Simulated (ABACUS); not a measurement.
Crystal: TiS.

```
Ti S
1.0
     3.26717    0.00000    0.00000
    -1.63359    2.82945    0.00000
     0.00000    0.00000    3.21706
Ti S
1 1
Direct
  0.66667 0.33333 0.00000
  0.00000 0.00000 0.50000
```

The cell comes from a database or a generator and needn't be the stable form of this composition.

| Item | Value |
| --- | --- |
| Program | ABACUS 3.10.1 |
| Task | single point |
| Functional | PBE |
| Potentials or basis | PseudoDojo NC SR 0.4.1 PBE standard |
| Cutoff | 1143 eV |
| Density cutoff | 4572 eV |
| Basis | plane waves |
| k mesh | 9 × 9 × 8 |
| Occupations | fermi-dirac, width 0.05 eV |
| Spin | no spin polarisation |

On this cell: pressure 0.2 GPa; largest force under 0.003 eV/Å; band gap on the k mesh none (metal or under the smearing width).

The same run follows on a disturbed copy (atoms moved at random, drawn with an rms of 0.05 Å):

```
Ti S
1.0
     3.26717    0.00000    0.00000
    -1.63359    2.82945    0.00000
     0.00000    0.00000    3.21706
Ti S
1 1
Direct
  0.66469 0.32228 0.99974
  0.99691 0.99249 0.49199
```

Q: What does the disturbed cell give?

A: The energy (extrapolated to zero smearing) moves by +1.6 meV/atom; pressure 0.2 GPa; largest force 0.221 eV/Å; band gap on the k mesh none (metal or under the smearing width).

Forces on the atoms (eV/Å):
```
Ti  -0.092  0.097 -0.176
S    0.092 -0.097  0.176
```

Stress tensor (GPa, compression positive):
```
 0.52 -0.22  0.05
-0.22  0.05 -0.05
 0.05 -0.05  0.12
```

Of two timed runs behind this (PBE single point; inputs of 2 atoms), the shorter took 8.1 s of wall time and the longer 36 s, on 4 MPI ranks of Intel Xeon Platinum 8488C (Sapphire Rapids). Launch command: `OMP_NUM_THREADS=1 mpirun -np 4 abacus > log`. The hosts were shared, so the times are rough.
